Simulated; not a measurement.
The system is InPt3 (Yixunite).

```
Pt In
1.0
     3.98800    0.00000    0.00000
     0.00000    3.98800    0.00000
     0.00000    0.00000    3.98800
Pt In
3 1
Direct
  0.50000 0.00000 0.50000
  0.00000 0.50000 0.50000
  0.50000 0.50000 0.00000
  0.00000 0.00000 0.00000
```

Program: an electronic-structure code. Alike in all runs: task band structure; potentials or basis all-electron LAPW, scalar-relativistic; no spin polarisation; cell as given; k mesh 7 × 7 × 7; cutoff (eV) 241; smearing fermi-dirac 0.05 eV; basis error allowed 0.002 eV/atom.

Question: Order these runs on this cell by their pressure, lowest first.
A. level PBEsol
B. level LDA
C. level r2SCAN

Answer: B (-4.1 GPa), A (0.9 GPa), C (4.6 GPa).

Cost: 3 timed runs behind this (inputs of 4 atoms) needed 24 to 28 s of wall time each, on 2 threads of AMD EPYC 7R13 (Zen 3). The hosts were shared with other jobs. The program was a development build.
